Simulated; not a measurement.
# Nb$_{2}$O$_{5}$: moving O off its site

Nb$_{2}$O$_{5}$, C2/m, a = 12.895 Å, b = 3.824 Å, c = 3.983 Å, β = 90.7°. The structure is a Materials Project entry; whether it is the stable form wasn't checked. The program: r2SCAN, PAW, 500 eV, Γ-centred 6×6×6 mesh on 7 atoms, Gaussian smearing 0.05 eV; no spin polarisation.

```yaml
crystal:
  lattice:
    - [6.44747, -1.91193, 0.00769]
    - [6.44747, 1.91193, 0.00769]
    - [-0.05359, 0.00000, 3.98238]
  atoms:
    - { symbol: Nb, position: [0.85365, 0.85365, 0.93349] }
    - { symbol: Nb, position: [0.14635, 0.14635, 0.06651] }
    - { symbol: O, position: [0.85121, 0.85121, 0.48794] }
    - { symbol: O, position: [0.14879, 0.14879, 0.51206] }
    - { symbol: O, position: [0.00000, 0.00000, 0.00000] }
    - { symbol: O, position: [0.68479, 0.68479, 0.00397] }
    - { symbol: O, position: [0.31521, 0.31521, 0.99603] }
```

Atom 3 (O) moves by x along the unit vector (0.577, 0.577, 0.577), with its periodic images; all else is held. y is the free energy of the cell over the start, F the force along the path summed over the moved atoms.

| x (Å) | y (meV) | F (eV/Å) |
| --- | --- | --- |
| -0.600 | 1447.4 | 4.19 |
| -0.400 | 720.6 | 3.13 |
| -0.200 | 206.4 | 1.93 |
| 0.000 | 0.0 | 0.00 |
| 0.200 | 253.2 | -2.61 |
| 0.400 | 1052.2 | -5.32 |
| 0.600 | ? | ? |

**Question.** Fit y = c2 x² + c3 x³ + c4 x⁴ to the energies of the other rows, give the force constant, and predict energy and force of the missing row.

**Answer.** Least squares on the rows shown. y = 5557.9 x² + 2569.9 x³ + 5.1324 x⁴. The force constant is 2 c2 = 11.1 eV/Å² (for all images moving together, not for a lone atom). The force −dy/dx at the missing row is -9.45 eV/Å (computed -7.13). With a term in x⁵ added, the coefficient of x² becomes 5810, 5 % more, which shows how far this figure hangs on the form. At x = 0.600 the fit asked for gives 2556.6 meV. The run gave 2319.7 meV, so the fit is 236.9 meV too high, 10 % of the span of the series, against an rms of 5.5 meV on the fitted rows. The row lies outside the fitted range. With a term in x⁵ added, a fit to the same known rows predicts 2298.8 meV, so most of the miss is curvature that the known rows already hold.

The well is lopsided: at each matched pair of displacements, the positive side costs more energy. The coordinates show why. This oxygen bridges two Nb atoms along c with one short and one long contact, and positive x drives it into the short one, where Pauli repulsion rises steeply. Negative x stretches that bond but shortens the long contact, so part of the lost bonding is probably recovered. Such alternation is typical of d⁰ Nb(V), whose empty 4d states mix with O 2p when the metal sits off-centre.

The restoring force keeps growing up to 0.600 Å, but its last increment on the positive side is smaller than the two before it. The cubic term instead carries the early stiffening onward, and so overshoots both energy and force. The oblique path probably contributes to this softening, since the oxygen also slides sideways off the Nb–O axis. No second minimum appears within the sampled range, but a single rigid path gives neither a migration barrier nor a phonon frequency.

Cost: 7 of the runs behind this (r2SCAN single point; inputs of 7 atoms) needed 17 to 49 s of wall time each (median 36 s), on 2 threads of Intel Xeon Platinum 8259CL (Skylake/Cascade Lake). Launch command: `dft run input.yaml --threads 2 --pin off --max-ram 5120MiB --backend cpu --events-out ev --progress --plain --runs-dir out`. The hosts were shared, so the times are rough. The program was a development build.
